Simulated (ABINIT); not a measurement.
Crystal: InTe.

```
CELL_PARAMETERS angstrom
3.88236 0.00000 0.00000
0.00000 3.88236 0.00000
0.00000 0.00000 3.88236
ATOMIC_POSITIONS crystal
Te 0.50000 0.50000 0.50000
In 0.00000 0.00000 0.00000
```

The cell comes from a database or a generator and needn't be the stable form of this composition.

- Program: ABINIT 10.8.3 (patched build)
- Task: relaxation of cell and atoms
- Functional: LDA
- Potentials or basis: JTH PAW LDA v2.0 sp
- Cutoff: 408 eV
- k mesh: 5 × 5 × 5
- Occupations: fermi-dirac, width 0.05 eV
- Spin: no spin polarisation

At the start: pressure -3.0 GPa; volume 29.26 Å³/atom.

Task: How do energy, volume and symmetry change on relaxing?

Result: Over 5 steps the energy falls by 19.9 meV/atom and the volume is 27.27 Å³/atom (-6.8 %); space group Pm-3m (No. 221, to 0.05 Å).

Step by step:
```tsv
step	energy change (eV)	largest force (eV/Å)	pressure (GPa)	volume (Å³)
1	0.0000	0.0000	-2.98	58.52
2	-0.0094	0.0000	-2.66	57.99
3	-0.0390	0.0000	0.51	54.03
4	-0.0398	0.0000	-0.06	54.61
5	-0.0398	0.0000	0.00	54.55
```

Final structure:
```yaml
crystal:
  lattice:
    - [3.79255, 0.00000, 0.00000]
    - [0.00000, 3.79255, 0.00000]
    - [0.00000, 0.00000, 3.79255]
  atoms:
    - { symbol: Te, position: [0.50000, 0.50000, 0.50000] }
    - { symbol: In, position: [0.00000, 0.00000, 0.00000] }
```

Caveat: this set keeps more shells in the core, which shifts pressures and gaps.

Time and hardware: the LDA cell relaxation behind this (2 atoms in its input) took 14 s (wall time) on one thread of Arm Neoverse V1. The command was `abinit run.abi > log 2>&1`. The host was shared with other jobs, which can slow a run.
